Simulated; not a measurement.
## Te$_{2}$Pd (P-3m1): electronic heat capacity and spin susceptibility from the density of states

Theory: DFT PBE+D3(BJ), scalar-relativistic, plane waves, PAW.

Settings: cutoff 420 eV, Γ-centred mesh 12×12×8 on the computed 3-atom cell, Gaussian smearing of 0.10 eV; no spin polarisation.

Relaxed cell: P-3m1, a = 4.048 Å, b = 4.048 Å, c = 5.047 Å, α = 90.00°, β = 90.00°, γ = 120.00°, 3 atoms in the primitive cell. Whether it is the stable form of this composition wasn't checked.

The density of states at the Fermi level is 1.428 states/eV in the cell of 3 atoms (1 formula unit; both spins, tetrahedra on a 18×18×12 mesh).

Question: What Sommerfeld coefficient and Pauli susceptibility does this give?

Answer: Per formula unit N(E_F) = 1.428 states/eV. γ = (π²/3) k_B² N(E_F) N_A = 2.357 mJ/(mol K²) per state/eV, so γ = 3.4 mJ/(mol K²), a mole of formula units. χ_P = μ_B² N(E_F) N_A = 3.23×10⁻⁵ emu/mol per state/eV gives 4.6×10⁻⁵ emu/mol. This is the bare band result: a measured γ of the same phase is as a rule larger by a factor 1 + λ from phonons and spin fluctuations, the spin part of χ is larger by the Stoner factor, and a measured χ also holds orbital and core terms. N(E_F) at one energy is sensitive to the mesh where the density of states has sharp peaks.

Spin-orbit coupling is left out, which matters for the bands of heavy elements.

Cost: 1 run of about 0.61 core-minutes, on AMD EPYC 9R45 (Zen 5) (shared hosts).